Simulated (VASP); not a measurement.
Crystal: MgO2.

```
Mg O
1.0
     4.82861    0.00000    0.00000
     0.00000    4.82861    0.00000
     0.00000    0.00000    4.82861
Mg O
4 8
Direct
  0.00000 0.00000 0.00000
  0.50000 0.00000 0.50000
  0.50000 0.50000 0.00000
  0.00000 0.50000 0.50000
  0.58942 0.91058 0.08942
  0.91058 0.08942 0.58942
  0.08942 0.58942 0.91058
  0.41058 0.41058 0.41058
  0.58942 0.58942 0.58942
  0.91058 0.41058 0.08942
  0.08942 0.91058 0.41058
  0.41058 0.08942 0.91058
```

The cell is a database's computed one.

Base run:

```yaml
Program: VASP 6.6.1
Functional: AM05
Potentials_or_basis: VASP PAW PBE potentials, release 64 (Mg, O)
Cutoff: 520 eV
k_mesh: 6 × 6 × 6
Occupations: fermi-dirac, width 0.05 eV
Spin: no spin polarisation
```

Its results: band gap on the k mesh 3.88 eV, indirect (least direct gap 4.01 eV); pressure 1.1 GPa; largest force 0.335 eV/Å.

Question: The run is repeated on the same cell with these changes: functional from AM05 to revPBE; further incar settings from ALGO = Normal; EDIFF = 1e-06 to ALGO = Normal; EDIFF = 1e-07; NBANDS = 40. What comes out?

Answer: Band gap on the k mesh 4.03 eV, indirect (least direct gap 4.15 eV); pressure 9.0 GPa; largest force 0.137 eV/Å.

Caveats: the PAW data sets were made with another functional, which shifts forces and pressure a little.

Wall time of the runs with 12 atoms in the input: revPBE band structure, 5.5 min; AM05 band structure, 7.6 min. They ran on one MPI rank of AMD EPYC 7R43 (Zen 3). Launch command: `mpirun -np 1 vasp_std > vasp.out`. The times give a sense of scale, and aren't a controlled comparison. The hosts were shared, so the times are rough.
